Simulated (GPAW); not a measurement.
A run of GPAW 26.7.0 is set up as follows.

File run.py:

```python
from ase.filters import FrechetCellFilter
from ase.io import read, write
from ase.optimize import BFGS
from gpaw import GPAW, PW, setup_paths

setup_paths.insert(0, '.')

atoms = read('POSCAR')

calc = GPAW(mode=PW(600),
            xc='PBEsol',
            kpts={'size': (8, 8, 8), 'gamma': True},
            occupations={'name': 'fermi-dirac', 'width': 0.05},
            nbands=11,
            convergence={'density': 1e-05, 'forces': 0.0001},
            maxiter=150,
            txt='gpaw.txt')
atoms.calc = calc
opt = BFGS(FrechetCellFilter(atoms), trajectory='relax.traj', logfile='-')
done = opt.run(fmax=0.02, steps=60)
calc.write('gs.gpw')
write('result.traj', atoms)
print('Converged:', done)
print('Cell:', atoms.cell.cellpar().round(4))
print('Volume:', round(atoms.get_volume(), 4))
print(atoms.get_scaled_positions().round(5))
```

The input POSCAR:

```
AlP
1.0
    0.0000000000      2.7255000000      2.7255000000
    2.7255000000      0.0000000000      2.7255000000
    2.7255000000      2.7255000000      0.0000000000
P Al
1 1
Direct
    0.7500000000      0.7500000000      0.7500000000
    0.0000000000      0.0000000000      0.0000000000
```

Potentials or basis: PAW data sets generated in the run's folder for this functional, pw.

The run is started by

```sh
$ gpaw-setup -f PBEsol Al P
$ OMP_NUM_THREADS=1 python run.py
```

**Question.** What does it give for the relaxed cell?

**Answer.** a = 3.871 Å, b = 3.871 Å, c = 3.871 Å, α = 60.00°, β = 60.00°, γ = 60.00°.

**Question.** Estimate the relaxed volume.

**Answer.** 20.51 Å³/atom.

**Question.** Predict the band gap on the k mesh.

**Answer.** 1.45 eV, indirect (least direct gap 3.13 eV).

Step by step:
| step | energy change (eV) | largest force (eV/Å) | pressure (GPa) | volume (Å³) |
| --- | --- | --- | --- | --- |
| 1 | 0.0000 | 0.0000 | 1.15 | 40.49 |
| 2 | -0.0008 | 0.0000 | 0.87 | 40.62 |
| 3 | -0.0019 | 0.0000 | 0.01 | 41.01 |

Caveat: the real-space grid changes only in steps as the cell moves. Zero-point motion and thermal expansion aren't in these numbers.

Time and hardware: the PBEsol cell relaxation behind this (2 atoms in its input) took 28 s on one thread of Intel Xeon at 2.7 GHz. The host was shared with other jobs.
